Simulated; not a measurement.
## LiRhO$_{2}$: relaxation

Run with:

```bash
dft run input.yaml --threads 2 --pin off --max-ram 3584MiB --backend cpu --events-out ev --progress --plain --runs-dir out
```

Input:

```yaml
crystal:
  lattice:
    - [1.49722812, 0.86442614, 4.72635256]
    - [-1.49722812, 0.86442614, 4.72635256]
    - [0.0, -1.72885228, 4.72635256]
  atoms:
    - { symbol: Rh, position: [0.0, 0.0, 0.0], spin: 1, spin_axis: [0.0, -0.34353, 0.93914] }
    - { symbol: Li, position: [0.5, 0.5, 0.5] }
    - { symbol: O, position: [0.25, 0.25, 0.25] }
    - { symbol: O, position: [0.75, 0.75, 0.75] }
  symmetry: { tolerance: 0.0003 }
kpoints:
  mp_grid: { grid: [7, 7, 7], shift: [0, 0, 0] }
magnetization:
  noncollinear: true
  spin_orbit: true
scf:
  occupations: { method: fermi_dirac }
  lower_state_search: "off"
hamiltonian:
  pseudopotentials: { kind: paw_fr }
  xc: pbe
basis:
  ecutwfc: 420
  fft_grid_basis: typed
relax:
  max_steps: 60
  cell: { p_target: 0.0 }
  f_tol: 0.03
output:
  forces: true
  stress: true
  eigenvalues: true
  bader: true
  populations: true
  elf: true
  write_potential: true
  volumetric_format: npy
  dos:
    e_range: [-12, 8]
    de: 0.05
    projected: { site_lists: { Li: [Li], O: [O], Rh: [Rh] } }
    method: { smearing: { sigma: 0.1, scheme: gaussian } }
  write_density: true
checkpoint:
  read: saved_state
```

Origin of the cell: a database entry, scaled a little.

The smearing width isn't typed, so it takes its default of 0.1 eV.

The saved state is a converged single point of the same cell.

Steps («new basis» is an SCF on plane waves selected anew at the same cell):

| step | ΔF (meV/atom) | max force component (eV/Å) | P (GPa) | volume (Å³) | SCF iterations | step was |
| --- | --- | --- | --- | --- | --- | --- |
| 1 | 0.0 | 1.016 | 2.82 | 36.70 | 14 | accepted |
| 2 | -24.2 | 0.499 | 1.07 | 37.63 | 9 | accepted |
| 3 | -30.5 | 0.002 | 0.53 | 38.55 | 9 | accepted |
| 4 | -30.4 | 0.010 | -0.14 | 38.68 | 8 | accepted |
| 5 | -30.5 | 0.000 | 0.00 | 38.66 | 7 | accepted |
| 6 | -33.4 | 0.000 | 0.47 | 38.66 | 7 | new basis |
| 7 | -33.3 | 0.000 | 0.03 | 38.78 | 8 | accepted |
| 8 | -33.5 | 0.000 | 0.04 | 38.78 | 5 | new basis |

Step 1, with forces in eV/Å:

```xyz
4
Lattice="1.497 0.864 4.726 -1.497 0.864 4.726 0.000 -1.729 4.726" Properties=species:S:1:pos:R:3:forces:R:3 pbc="T T T" step=1
Rh    0.000    0.000    0.000    0.000    0.000    0.000
Li    0.000    0.000    7.090    0.000    0.000    0.000
O     0.000    0.000    3.545    0.000    0.000    1.016
O     0.000    0.000   10.634    0.000    0.000   -1.016
```

Step 2, with forces in eV/Å:

```xyz
4
Lattice="1.523 0.879 4.685 -1.523 0.879 4.685 0.000 -1.758 4.685" Properties=species:S:1:pos:R:3:forces:R:3 pbc="T T T" step=2
Rh    0.000    0.000    0.000    0.000    0.000    0.000
Li    0.000    0.000    7.027    0.000    0.000    0.000
O     0.000    0.000    3.564    0.000    0.000    0.499
O     0.000    0.000   10.489    0.000    0.000   -0.499
```

Step 3, with forces in eV/Å:

```xyz
4
Lattice="1.533 0.885 4.732 -1.533 0.885 4.732 0.000 -1.771 4.732" Properties=species:S:1:pos:R:3:forces:R:3 pbc="T T T" step=3
Rh    0.000    0.000    0.000    0.000    0.000    0.000
Li    0.000    0.000    7.098    0.000    0.000    0.000
O     0.000    0.000    3.652    0.000    0.000   -0.002
O     0.000    0.000   10.545    0.000    0.000    0.002
```

Step 4, with forces in eV/Å:

```xyz
4
Lattice="1.537 0.888 4.723 -1.537 0.888 4.723 0.000 -1.775 4.723" Properties=species:S:1:pos:R:3:forces:R:3 pbc="T T T" step=4
Rh    0.000    0.000    0.000    0.000    0.000    0.000
Li    0.000    0.000    7.085    0.000    0.000    0.000
O     0.000    0.000    3.647    0.000    0.000    0.010
O     0.000    0.000   10.523    0.000    0.000   -0.010
```

Step 6, with forces in eV/Å:

```xyz
4
Lattice="1.537 0.887 4.725 -1.537 0.887 4.725 0.000 -1.775 4.725" Properties=species:S:1:pos:R:3:forces:R:3 pbc="T T T" step=6
Rh    0.000    0.000    0.000    0.000    0.000    0.000
Li    0.000    0.000    7.087    0.000    0.000    0.000
O     0.000    0.000    3.648    0.000    0.000    0.000
O     0.000    0.000   10.526    0.000    0.000    0.000
```

Step 8, with forces in eV/Å:

```xyz
4
Lattice="1.539 0.889 4.726 -1.539 0.889 4.726 0.000 -1.777 4.726" Properties=species:S:1:pos:R:3:forces:R:3 pbc="T T T" step=8
Rh    0.000    0.000    0.000    0.000    0.000    0.000
Li    0.000    0.000    7.089    0.000    0.000    0.000
O     0.000    0.000    3.652    0.000    0.000    0.000
O     0.000    0.000   10.527    0.000    0.000    0.000
```

```
Free energy lowered by  : 33.5 meV/atom
Volume change           : 5.67 %
Final pressure          : 0.04 GPa
Relaxation steps listed : 8
```

Caveats: a starting moment was lost; the relaxation held the start's symmetry, so the end may be a saddle point.

It ran for 3.1 min on 2 threads of Intel(R) Xeon(R) Platinum 8488C (Sapphire Rapids) (shared host), peak memory 0.73 GiB, from a saved density.
